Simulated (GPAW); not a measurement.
Crystal: HfC.

```xyz
2
Lattice="0.0000 2.3250 2.3250 2.3250 0.0000 2.3250 2.3250 2.3250 0.0000" Properties=species:S:1:pos:R:3 pbc="T T T"
Hf    2.3250    2.3250    2.3250
C     0.0000    0.0000    0.0000
```

| Property | Result |
| --- | --- |
| Program | GPAW 26.7.0 |
| Task | relaxation of cell and atoms |
| Functional | PBEsol |
| Potentials or basis | PAW data sets generated in the run's folder for this functional |
| Cutoff | 800 eV |
| Basis | pw |
| k mesh | 10 × 10 × 10 |
| Occupations | fermi-dirac, width 0.05 eV |
| Spin | no spin polarisation |

At the start: pressure -5.3 GPa; volume 12.57 Å³/atom.

Task: Where does the relaxation end?

Result: Over 3 steps the energy falls by 4.3 meV/atom and the volume is 12.29 Å³/atom (-2.2 %); space group Fm-3m (No. 225, to 0.05 Å).

Step by step:
```csv
step,energy change (eV),largest force (eV/Å),pressure (GPa),volume (Å³)
1,0.0000,0.0000,-5.31,25.14
2,-0.0057,0.0000,-3.20,24.91
3,-0.0085,0.0000,0.07,24.59
```

Final structure:
```
Hf C
1.0
     0.00000    2.30789    2.30789
     2.30789    0.00000    2.30789
     2.30789    2.30789    0.00000
Hf C
1 1
Direct
  0.50000 0.50000 0.50000
  0.00000 0.00000 0.00000
```

Caveat: the real-space grid changes only in steps as the cell moves.

The PBEsol cell relaxation behind this (2 atoms in its input) needed 1.9 min on one thread of Intel Xeon Platinum 8259CL (Skylake/Cascade Lake). The host was shared with other jobs, which can slow a run.
